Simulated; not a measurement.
A sublattice moved along a line in NiO2

The calculation used an electronic-structure code, DFT PBEsol, scalar-relativistic, plane waves, PAW. The runs took a 420 eV cutoff, a Γ-centred 12×12×4 mesh and Gaussian smearing (0.05 eV). No spin polarisation. A magnetic state may lie lower. Energies are free energies at this smearing, counted from the undisturbed cell; pressure is positive in compression.

Reference structure (relaxed at this level; it needn't be the usual structure):

```
Ni O
1.0
     2.78334    0.00000    0.00000
    -1.39167    2.41044    0.00000
     0.00000    0.00000   10.84305
Ni O
2 4
Direct
  0.00000 0.00000 0.00000
  0.00000 0.00000 0.50000
  0.66667 0.33333 0.08609
  0.66667 0.33333 0.41391
  0.33333 0.66667 0.91391
  0.33333 0.66667 0.58609
```

The cell holds layers and no dispersion correction was added, so their binding is poorly described.

Every Ni atom is moved by x along the Cartesian unit vector (0.000, -0.865, 0.502); the cell and all other atoms stay fixed.

```csv
x (Å),ΔE (meV/cell)
-0.3000,2565.8
-0.1500,619.1
0.0000,0.0
0.0750,153.6
0.2250,1413.1
```

(1) Predict the pressure (GPa) at each point.

Results:

(1)
| x (Å) | pressure (GPa) |
| --- | --- |
| -0.3000 | 14.3 |
| -0.1500 | 3.4 |
| 0.0000 | 0.0 |
| 0.0750 | 0.9 |
| 0.2250 | 7.9 |

Cost: 5 runs of about 7.5 core-minutes in all, on Intel Xeon Processor @ 2.50GHz (Skylake/Cascade Lake) (shared hosts).